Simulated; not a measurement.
**Defects on O sites of Li2O**

Host: Li2O (antifluorite type, Fm-3m), a cell from the COD. Each run holds one defect in a supercell and relaxes the ions at the host's lattice; DFT with the program (plane waves and PAW, scalar-relativistic, PBE). Charged cells have a uniform background.

(1) Which defects push their neighbours away, and which pull them in?

## Answers

(1) 

```
  defect  cell charge  atoms in the cell  neighbours in the host (Å)  after relaxing (Å)  change (%)  gap on the mesh (eV)
 H for O           +1                 24                8 Li at 2.00                2.13        +6.7                   5.0
 N for O           -1                 24                8 Li at 2.00                1.95        -2.2                   3.0
 S for O            0                 24                8 Li at 2.00                2.17        +8.5                   3.9
Cl for O           +1                 24                8 Li at 2.00                2.22       +11.4                   4.7
Se for O            0                 24                8 Li at 2.00                2.21       +10.9                   3.2
```

The neighbours move outwards for H for O (+1), S for O, Cl for O (+1) and Se for O. They move inwards for N for O (-1). The widest shell is that of Cl for O (+1) (+11.4 %), the tightest that of N for O (-1) (-2.2 %). Over the substituted atoms the rank correlation of the mean distance with the covalent radius of the new atom is 0.60; the charge of the cells differs too.

The perfect cells hold 24 atoms, so the defects feel their images. The calculated pressure of the neutral cells reaches 12 GPa. The atoms started on their sites, so minima off the site may be missed. Runs in which the defect rebuilt its surroundings (a neighbour moved by more than 0.75 Å, or the shell split) are left out, so the table shows the tamer cases.

Cost: 5 timed runs behind this (inputs of 24 atoms) took 21 to 33 s of wall time each (median 23 s), on one thread of various Arm Neoverse and Intel Xeon processors. Launch command of the longest: `dft run input.yaml --threads 1 --pin off --max-ram 3072MiB --backend cpu --events-out ev --progress --plain --runs-dir out`. The machines were shared with other jobs. The program was a development build.
